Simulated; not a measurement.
**Na₃Cl: what symmetry allows forces and stress to be**

```
CELL_PARAMETERS angstrom
3.54227 0.00000 0.00000
0.00000 3.54227 0.00000
0.00000 0.00000 9.78125
ATOMIC_POSITIONS crystal
Na 0.00000 0.00000 0.50000
Na 0.50000 0.50000 0.86293
Na 0.50000 0.50000 0.13707
Cl 0.00000 0.00000 0.00000
```

Theory: DFT PBE, scalar-relativistic, plane waves, PAW.

Plane waves to 420 eV, a k mesh through Γ of 12×12×6 on the computed 4-atom cell and Gaussian smearing (0.10 eV); no spin polarisation.

This distorted cell has space group P4/mmm, with 16 operations.

Without a calculation: in which directions can each atom feel a force?

A force must be left unchanged by every operation that keeps its atom in place, so it lies in the space that those operations leave fixed. Atoms that the group maps onto each other feel forces of one size.
```tsv
atom	site symmetry	operations at the site	equivalent to atom	allowed force (Cartesian)
Na1	4/mmm	16	1	none
Na2	4mm	8	2	along (0.00, 0.00, 1.00)
Na3	4mm	8	2	along (0.00, 0.00, 1.00)
Cl4	4/mmm	16	4	none
```

That leaves 1 independent force component of 12. A relaxation in this cell that keeps the symmetry moves the atoms in these directions alone.

And the stress tensor?

It must be invariant under the point group, which leaves 2 independent components: yz, xz, xy vanish; xx = yy.

Do the computed values obey this?

Yes. Forces (eV/Å):
```
Na1  0.000  0.000  0.000
Na2  0.000  0.000 -1.196
Na3  0.000  0.000  1.196
Cl4  0.000  0.000  0.000
```

Stress (GPa, compression positive, xx yy zz yz xz xy): 1.11 1.11 2.25 0.00 0.00 0.00. The program imposes the same operations on density, forces and stress, so this confirms the analysis and is no independent test of the calculation.

Timing: the PBE single point behind this (4 atoms in its input) took 7.5 s (wall time) on one thread (processor not recorded). Command: `dft run input.yaml --threads 1 --pin off --max-ram 1331MiB --backend cpu --events-out ev --progress --plain --runs-dir out`. The program was a development build.
